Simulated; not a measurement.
A 2-atom cell of BP (F-43m) from a materials database, relaxed with r2SCAN: space group F-43m (No. 216), cubic; conventional cell a = 4.537 Å, 11.67 Å³ an atom. Around B lie 4 P at 1.96 Å; around P lie 4 B at 1.96 Å. One-shot G0W0@PBE on a 6×6×6 mesh (contour deformation, no spin-orbit coupling), from a PBE gap of 1.331 eV over the mesh points (the G0W0 gap is indirect on the mesh); the number N of bands summed and the screening cutoff rise together. The values are computed, spin-unpolarised, and not measurements.

```
  N  cutoff (eV)  1000/N  G0W0 gap (eV)
 73          120  13.699          1.939
176          220   5.682          2.036
```

Lay a straight line in 1000/N through these rows.
The slope is -0.0121 eV per unit of 1000/N and the intercept 2.105 eV.

Predict the gap at N = 321 (300 eV).
2.105 + (-0.0121) × 3.115 = 2.067 eV; the run gives 2.060 eV, -0.007 eV from the line.

With that run's result added, what limit do the last two rows suggest?
Their slope is (2.060 − 2.036)/(3.115 − 5.682) = -0.0093, which meets 1/N = 0 at 2.09 eV, against 2.105 eV from the first line. The slope flattens, so the first line overshoots; the k mesh isn't extrapolated.

Timing: 3 timed runs behind this (inputs of 2 atoms) took 6.8 to 8.4 s of wall time each, on one NVIDIA H100 GPU, with 4 threads of AMD EPYC 7R13 (Zen 3). The hosts were shared, and the program was a development build.
